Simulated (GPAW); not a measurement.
Input of a GPAW 26.7.0 run:

The input run.py:

```python
from ase import Atoms
from ase.eos import EquationOfState
from ase.io import Trajectory
from ase.units import GPa
from gpaw import GPAW, PW, setup_paths

setup_paths.insert(0, '.')

atoms = Atoms(['Zr', 'Ti', 'N', 'N'],
              cell=[[3.158743, 0.0, 0.0],
                    [0.0, 3.158743, 0.0],
                    [0.0, 0.0, 4.459663]],
              scaled_positions=[[0.0, 0.0, 0.0],
                                [0.5, 0.5, 0.5],
                                [0.5, 0.5, 0.0],
                                [0.0, 0.0, 0.5]],
              pbc=True)

traj = Trajectory('eos.traj', 'w')
volumes, energies = [], []
for x in [0.94, 0.96, 0.98, 1.0, 1.02, 1.04, 1.06]:
    a = atoms.copy()
    a.set_cell(atoms.cell * x**(1 / 3), scale_atoms=True)
    calc = GPAW(mode=PW(800),
                xc='PBEsol',
                kpts={'size': (8, 8, 6), 'gamma': True},
                occupations={'name': 'fermi-dirac', 'width': 0.05},
                nbands=33,
                convergence={'density': 1e-05, 'energy': 1e-05},
                maxiter=150,
                txt=f'eos-{x:.2f}.txt')
    a.calc = calc
    energies.append(a.get_potential_energy(force_consistent=True))
    volumes.append(a.get_volume())
    p = -a.get_stress()[:3].mean() / GPa
    calc.write(f'eos-{x:.2f}.gpw')
    traj.write(a)
    print(f'{x:.2f} {volumes[-1]:10.4f} A^3 {energies[-1]:14.6f} eV {p:9.3f} GPa', flush=True)

v0, e0, B = EquationOfState(volumes, energies, eos='birchmurnaghan').fit()
print(f'V0 = {v0:.4f} A^3, E0 = {e0:.6f} eV, B0 = {B / GPa:.2f} GPa')
```

Potentials or basis: PAW data sets generated in the run's folder for this functional, pw.

Launch:

```console
$ gpaw-setup -f PBEsol N Ti Zr
$ OMP_NUM_THREADS=1 python run.py
```

Estimate the equilibrium volume.

10.68 Å³/atom.

Predict the bulk modulus at fixed shape and positions.

276 GPa.

Energy against volume, from the lowest point:
| volume (Å³/atom) | energy (meV/atom) |
| --- | --- |
| 10.457 | 4.18 |
| 10.679 | 0.00 |
| 10.902 | 3.79 |
| 11.124 | 14.81 |
| 11.347 | 32.19 |
| 11.569 | 55.38 |
| 11.792 | 83.73 |

Caveat: the cell was scaled at fixed shape and fractional positions, which overstates the stiffness of a crystal with free parameters, most of all of layers and chains.

The PBEsol equation of state behind this (4 atoms in its input) took 13 min on one thread of Arm Neoverse V1. The host was shared with other jobs, which can slow a run.
